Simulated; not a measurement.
**One structure, 3 elements: Al3Pt2, Ga3Pt2, In3Pt2**

Plane-wave DFT with scalar-relativistic PAW potentials, cutoff 420 eV, Γ-centred meshes chosen by cell and gap, Gaussian smearing with energies taken to zero width. Every cell was relaxed (cell and atoms) in a run of its own, within the symmetry of its start. Functional: PBEsol.

All members share space group P-3m1 and the same sites; only the element on one set of sites changes (Al, Ga, In). Members needn't be the stable form of their composition. Energies over the elements, where given, are against the elements' standard states in the same functional (H₂, N₂, O₂ and halogens uncorrected, Hg as a solid). The first member:

Space group P-3m1 (No. 164). a = 4.207 Å, b = 4.207 Å, c = 5.177 Å, α = 90.00°, β = 90.00°, γ = 120.00°
```csv
atom,site,symmetry,x,y,z
Al,1a,-3m.,0.0000,0.0000,0.0000
Al,2d,3m.,0.3333,0.6667,0.6465
Pt,2d,3m.,0.3333,0.6667,0.1643
```

| compound | V (Å³/atom) | a (Å) | c (Å) | energy over elements (eV/atom) |
| --- | --- | --- | --- | --- |
| Al3Pt2 | 15.87 | 4.207 | 5.177 | -0.986 |
| In3Pt2 | 19.82 | 4.546 | 5.536 | -0.486 |

**Question.** Predict the member with Ga.

**Answer.** V (Å³/atom) 16.27, a (Å) 4.241, c (Å) 5.223, energy over elements (eV/atom) -0.608. Interpolating linearly in period between Al and In would give 17.84 Å³/atom (9.7 % too large), with -0.736 eV/atom over the elements. Over the whole series the volume grows at each step down the group; all are metallic on the mesh; binding against the elements weakens. Ga is hardly larger than Al here (16.27 against 15.87 Å³/atom), as one expects from the filled 3d shell's poor screening.

Spin-orbit coupling is left out, which matters for the bands of heavy elements.

Cost: 7 timed runs behind this took 0.42 s to 3.7 min of wall time each (median 32 s), on 1 to 4 threads of AMD EPYC 7R43 (Zen 3) or Arm Neoverse V1 (where recorded). Launch command of the longest: `dft run input.yaml --threads 1 --pin off --max-ram 2560MiB --backend cpu --events-out ev --progress --plain --runs-dir out`. Some hosts were shared, and the program was a development build.
